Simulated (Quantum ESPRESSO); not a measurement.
## LaN under changes of volume

One of the cells (18.666 Å³/atom); the others are scaled copies at fixed shape and fractional positions:

```
La N
1.0
     4.45848    0.00000    0.00000
     0.00000    4.45848    0.00000
     0.00000    0.00000    3.75611
La N
2 2
Direct
  0.00000 0.50000 0.73851
  0.50000 0.00000 0.26149
  0.00000 0.00000 0.00000
  0.50000 0.50000 0.00000
```

The cell comes from a database or a generator and needn't be the stable form of this composition.

```yaml
Program: Quantum ESPRESSO 7.5
Functional: LDA
Potentials_or_basis: GBRV 1.5 LDA
Cutoff: 612 eV
Density_cutoff: 4898 eV
k_mesh: 6 × 6 × 7
Occupations: fermi-dirac, width 0.05 eV
Spin: no spin polarisation
```

| volume (Å³/atom) | energy over the lowest point (meV/atom) | pressure (GPa) | gap on the mesh (eV) | largest force (eV/Å) |
| --- | --- | --- | --- | --- |
| 17.546 | 0.00 | 0.8 | 1.59 | 0.555 |
| 17.919 | 1.19 | -1.8 | 1.59 | 0.276 |
| 18.293 | 8.12 | -4.2 | 1.59 | 0.018 |
| 18.666 | ? | ? | ? | ? |
| 19.039 | 36.92 | -8.2 | 1.55 | 0.443 |
| 19.413 | 57.81 | -9.8 | 1.47 | 0.648 |
| 19.786 | 82.45 | -11.4 | 1.39 | 0.839 |

Question: What does the run at 18.666 Å³/atom give?

Answer: Energy over the lowest point 20.19 meV/atom; pressure -6.3 GPa; gap on the mesh 1.60 eV; largest force 0.222 eV/Å.

Worked out: A Birch-Murnaghan fit of order 3 (a polynomial in V^(-2/3)) to the other rows has its minimum at 17.66 Å³/atom with B0 = V·E''(V) = 125 GPa and B' = 4.1 at fixed shape and positions, which overstates the stiffness. It gives 20.20 meV/atom at 18.666 Å³/atom, against the run's 20.19, and -dE/dV = -6.2 GPa, against -6.3. A parabola through the other rows of the gap, of slope -1.64 eV per unit of ln V there, gives 1.58 eV, against the run's 1.60.

Energies are extrapolated to zero smearing.

Caveats: spin-orbit coupling is left out, which moves the levels of the heavy elements; an odd mesh through Γ misses points on the zone boundary, where band edges often lie.

Run times: 7 timed runs behind this (LDA single point; inputs of 4 atoms) took 64 to 83 s of wall time each (median 76 s), on 2 MPI ranks of AMD EPYC 7R43 (Zen 3). Launch command: `OMP_NUM_THREADS=1 mpirun -n 2 pw.x -nk 2 -in pw.in > pw.out`. The hosts were shared, so the times are rough.
